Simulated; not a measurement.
# Tl3Zn: what symmetry allows forces and stress to be

```xyz
4
Lattice="-2.3101 2.4683 4.8653 2.3101 -2.4683 4.8653 2.3063 2.4645 -4.8653" Properties=species:S:1:pos:R:3 pbc="T T T"
Zn    0.0000    0.0000    0.0000
Tl   -0.0019    2.4664    2.3492
Tl    2.3082   -0.0019    2.5160
Tl    0.0000    0.0000    4.8653
```

These are results of DFT PBE, scalar-relativistic, plane waves, PAW, not measurements.

Cutoff 420 eV; k points 12×12×12 on the computed 4-atom cell (Γ-centred); Gaussian smearing, width 0.10 eV; no spin polarisation.

This distorted cell has space group C2/m, with 4 operations.

Without a calculation: in which directions can each atom feel a force?

A force must be left unchanged by every operation that keeps its atom in place, so it lies in the space that those operations leave fixed. Atoms that the group maps onto each other feel forces of one size.
```tsv
atom	site symmetry	operations at the site	equivalent to atom	allowed force (Cartesian)
Zn1	2/m	4	1	none
Tl2	2	2	2	along (0.00, 0.00, 1.00)
Tl3	2	2	2	along (0.00, 0.00, 1.00)
Tl4	2/m	4	4	none
```

That leaves 1 independent force component of 12. A relaxation in this cell that keeps the symmetry moves the atoms in these directions alone.

And the stress tensor?

It must be invariant under the point group, which leaves 4 independent components: yz, xz vanish.

Do the computed values obey this?

Yes. Forces (eV/Å):
```
Zn1  0.000  0.000  0.000
Tl2  0.000  0.000  0.142
Tl3  0.000  0.000 -0.142
Tl4  0.000  0.000  0.000
```

Stress (GPa, compression positive, xx yy zz yz xz xy): 1.24 -0.21 0.41 0.00 0.00 0.00. The program imposes the same operations on density, forces and stress, so this confirms the analysis and is no independent test of the calculation.

Spin–orbit coupling is left out, which can shift energies with elements as heavy as these.

Run time: the PBE single point behind this (4 atoms in its input) took 3.3 min (wall time) on one thread (processor not recorded). Launch command: `dft run input.yaml --threads 1 --pin off --max-ram 1331MiB --backend cpu --events-out ev --progress --plain --runs-dir out`. The program was a development build.
